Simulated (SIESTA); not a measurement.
AgI:

```
I Ag
1.0
     0.00000    3.23650    3.23650
     3.23650    0.00000    3.23650
     3.23650    3.23650    0.00000
I Ag
1 1
Direct
  0.75000 0.75000 0.75000
  0.00000 0.00000 0.00000
```

Measurements of this composition are mostly on another form, of space group No. 229.

Base run:

```yaml
Program: SIESTA 5.4.2
Functional: PBEsol
Potentials_or_basis: PseudoDojo 0.4 standard (PBEsol files)
Basis: DZP (energy shift 0.003 Ry; two zetas on semicore shells)
Grid_cutoff: 800 Ry
Energy_shift: 0.003 Ry
k_mesh: 7 × 7 × 7
Occupations: fermi-dirac, width 0.05 eV
Spin: no spin polarisation
```

Its results: band gap on the k mesh 1.61 eV, direct; pressure 0.2 GPa.

**Question.** The run is repeated on the same cell with these changes: functional from PBEsol to PBE; potentials or basis from PseudoDojo 0.4 standard (PBEsol files) to PseudoDojo 0.4 standard (PBE files). What comes out?

**Answer.** Band gap on the k mesh 1.76 eV, direct; pressure 2.8 GPa.

Caveats: short orbitals over semicore shells can move pressures by several GPa; spin-orbit coupling is left out, which moves the levels of the heavy elements; the basis of atomic orbitals isn't converged, which shifts pressures, moduli and gaps.

Wall time of the runs with 2 atoms in the input: PBEsol band structure, 23 s; PBE band structure, 23 s. They ran on one thread of Arm Neoverse V1. Launch command of the longer: `siesta AgI.fdf > AgI.out 2>&1`. The times give a sense of scale, and aren't a controlled comparison. The hosts were shared, so the times are rough.
